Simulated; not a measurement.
Relativistic treatment of Zr

```
Zr
1.0
    -1.79085    1.79085    1.79085
     1.79085   -1.79085    1.79085
     1.79085    1.79085   -1.79085
Zr
1
Direct
  0.00000 0.00000 0.00000
```

Conventional cell: a = 3.582 Å, b = 3.582 Å, c = 3.582 Å, α = 90.00°, β = 90.00°, γ = 90.00°. Zr (atom 1) has 8 Zr at 3.10 Å as nearest neighbours.

Structure from Materials Project entry mp-41 (possibly hypothetical), not relaxed further.

One fixed cell is solved with r²SCAN by all-electron LAPW under different relativistic treatments. Pressure is positive in compression.

Numerical set-up: a Γ-centred 13×13×13 k mesh, Fermi–Dirac smearing of 0.05 eV, basis error target 0.25 meV/atom, no spin polarisation.

```csv
setting,P (GPa)
scalar-relativistic,-0.11
non-relativistic,-0.91
"scalar-relativistic, inner shells corrected to Dirac",-0.11
```

Cost: 3 timed runs behind this needed 9.3 to 17 s of wall time each, on one thread of Arm Neoverse V1 (where recorded). Some hosts were shared, and the program was a development build.
